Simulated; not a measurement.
The system is PdRh.

```
CELL_PARAMETERS angstrom
1.37921 0.79629 4.49525
-1.37921 0.79629 4.49525
0.00000 -1.59258 4.49525
ATOMIC_POSITIONS crystal
Pd 0.00000 0.00000 0.00000
Rh 0.50000 0.50000 0.50000
```

The cell comes from a database or a generator and needn't be the stable form of this composition.

Base run:

| Quantity | Value |
| --- | --- |
| Program | unnamed code |
| Functional | LDA |
| Potentials or basis | all-electron LAPW, scalar-relativistic |
| Cutoff | 265 eV (chosen from the basis error) |
| Basis error allowed | 0.001 eV/atom |
| k mesh | 11 × 11 × 11 |
| Occupations | fermi-dirac, width 0.05 eV |
| Spin | no spin polarisation |

Its results: pressure -17.3 GPa.

**Question.** The run is repeated on the same cell with these changes: functional from LDA to PBEsol. What comes out?

**Answer.** Pressure -11.7 GPa.

PBEsol binds less tightly than LDA, so the same cell stands under more pressure.

Wall times with 2 atoms in the input: PBEsol band structure, 67 s; LDA band structure, 70 s. They ran on one thread of Arm Neoverse V1. This isn't a like-for-like benchmark. The hosts were shared, so the times are rough. The program was a development build.
